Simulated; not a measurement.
Crystal: TaSe2.

```
CELL_PARAMETERS angstrom
1.73590 1.00222 6.73927
-1.73590 1.00222 6.73927
0.00000 -2.00445 6.73927
ATOMIC_POSITIONS crystal
Ta 0.99994 0.99994 0.99994
Se 0.58417 0.58417 0.58417
Se 0.74889 0.74889 0.74889
```

Measurements of this composition are mostly on another form, of space group No. 194.

* Program: an electronic-structure code
* Task: relaxation of cell and atoms
* Functional: PBEsol
* Potentials or basis: built-in PAW
* Cutoff: 420 eV (not typed: the program's choice for these potentials)
* k mesh: 9 × 9 × 9
* Occupations: fermi-dirac, width 0.05 eV
* Spin: no spin polarisation

At the start: volume 23.45 Å³/atom.

Task: Where does the relaxation end?

Result: It ends after 7 steps and the volume is 21.64 Å³/atom (-7.7 %); space group R3m (No. 160, to 0.05 Å).

The path:
| step | energy change (eV) | largest force (eV/Å) | volume (Å³) |
| --- | --- | --- | --- |
| 1 | 0.0000 | 0.1804 | 70.35 |
| 2 | -0.0311 | 0.0497 | 66.77 |
| 3 | -0.0349 | 0.0165 | 65.32 |
| 4 | -0.0359 | 0.0206 | 64.72 |
| 5 | -0.0360 | 0.0114 | 64.90 |
| 6 | -0.0360 | 0.0007 | 64.93 |
| 7 | -0.0353 | 0.0009 | 64.93 |

Final structure:
```cif
data_structure
_symmetry_space_group_name_H-M 'P 1'
_symmetry_Int_Tables_number 1
_cell_length_a 6.7144
_cell_length_b 6.7144
_cell_length_c 6.7144
_cell_angle_alpha 29.491
_cell_angle_beta 29.491
_cell_angle_gamma 29.491
_cell_volume 64.93
loop_
_atom_site_label
_atom_site_type_symbol
_atom_site_fract_x
_atom_site_fract_y
_atom_site_fract_z
_atom_site_occupancy
Ta1 Ta 0.99997 0.99997 0.99997 1
Se1 Se 0.57983 0.57983 0.57983 1
Se2 Se 0.75320 0.75320 0.75320 1
```

Caveat: the plane-wave basis is chosen anew once the cell has moved, so the energies of steps on either side of that aren't comparable; the PAW data sets come from PBE, with cores solved anew for the run's functional, which leaves a small shift of forces and pressure.

Time and hardware: a run of the PBEsol cell relaxation behind this (3 atoms in its input) took 66 s of wall time on one thread of Intel Xeon at 2.3 GHz, with a peak memory of 0.46 GiB. Launch command: `dft run input.yaml --threads 1 --pin off --max-ram 3584MiB --backend cpu --events-out ev --progress --plain --runs-dir out`. The host was shared with other jobs. The program was a development build.
